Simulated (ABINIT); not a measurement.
Crystal: CuCl2.

```
CELL_PARAMETERS angstrom
-2.25486 2.25486 6.85990
2.25486 -2.25486 6.85990
2.25486 2.25486 -6.85990
ATOMIC_POSITIONS crystal
Cu 0.00000 0.00000 0.00000
Cl 0.00000 0.50000 0.50000
Cl 0.50000 0.00000 0.50000
```

Measurements of this composition are mostly on another form, of space group No. 12.

* Program: ABINIT 10.8.3 (patched build)
* Task: relaxation of cell and atoms
* Functional: LDA
* Potentials or basis: JTH PAW LDA v2.0
* Cutoff: 707 eV
* k mesh: 4 × 4 × 4
* Occupations: fermi-dirac, width 0.05 eV
* Spin: no spin polarisation

At the start: pressure -1.9 GPa; volume 46.50 Å³/atom.

Task: Where does the relaxation end?

Result: Over 5 steps the energy falls by 23.0 meV/atom and the volume is 44.09 Å³/atom (-5.2 %); space group I4/mmm (No. 139, to 0.05 Å).

Step by step:
```tsv
step	energy change (eV)	largest force (eV/Å)	pressure (GPa)	volume (Å³)
1	0.0000	0.0000	-1.90	139.51
2	-0.0138	0.0000	-1.72	138.70
3	-0.0680	0.0000	0.25	131.50
4	-0.0689	0.0000	-0.03	132.35
5	-0.0689	0.0000	0.00	132.26
```

Final structure:
```
Cu Cl
1.0
    -2.19540    2.19540    6.86029
     2.19540   -2.19540    6.86029
     2.19540    2.19540   -6.86029
Cu Cl
1 2
Cartesian
  0.0000 0.0000 0.0000
  2.1954 0.0000 0.0000
  0.0000 2.1954 0.0000
```

Caveat: the k mesh is coarse (spacing up to 0.49 Å⁻¹), so the values aren't converged; an odd number of electrons without spin polarisation forces a metal; a magnetic or distorted state may lie lower; the run has no spin polarisation.

Time and hardware: the LDA cell relaxation behind this (3 atoms in its input) took 12 min on one thread of Arm Neoverse V2. The command was `abinit run.abi > log 2>&1`. The host was shared with other jobs.
